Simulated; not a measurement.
**AlGaN2 (P-4m2), random displacements**

Level of theory: DFT r2SCAN, scalar-relativistic, plane waves, PAW. Settings: plane waves to 500 eV, k-mesh 8×8×6 (Γ-centred), Gaussian smearing 0.05 eV. No spin polarisation. Energies are free energies at this smearing, counted from the undisturbed cell; pressure is positive in compression.

Zero of the scan (as given, not relaxed at this level, and it needn't be the usual structure):

```
CELL_PARAMETERS angstrom
3.14088 0.00000 0.00000
0.00000 3.14088 0.00000
0.00000 0.00000 4.42384
ATOMIC_POSITIONS crystal
Al 0.50000 0.50000 0.50000
Ga 0.00000 0.00000 0.00000
N 0.50000 0.00000 0.73826
N 0.00000 0.50000 0.26174
```

The atoms are displaced (Å, in the unstrained cell):

| atom | ux | uy | uz |
| --- | --- | --- | --- |
| Al1 | 0.379 | 0.119 | 0.024 |
| Ga2 | -0.028 | 0.238 | 0.146 |
| N3 | -0.125 | -0.282 | 0.025 |
| N4 | -0.226 | -0.076 | -0.195 |

Strain (Voigt, engineering shear): (0.0147, -0.0057, -0.0100, -0.0151, 0.0523, -0.0568).

(1) What are the energy change, the stress and the forces?

Results:

(1) ΔE = 1412.0 meV/atom; stress (xx, yy, zz, yz, xz, xy; compression positive) (15.27, 65.84, 63.86, 54.43, -32.42, -21.57) GPa; gap on the mesh 2.57 eV.
```
atom Fx (eV/Å) Fy Fz
 Al1      -4.85   -3.77    4.42
 Ga2       2.62  -14.88  -10.50
  N3      -0.60    5.98    2.41
  N4       2.83   12.68    3.67
```

Cost: 1 run of about 0.41 core-minutes, on Arm Neoverse V2 (shared hosts).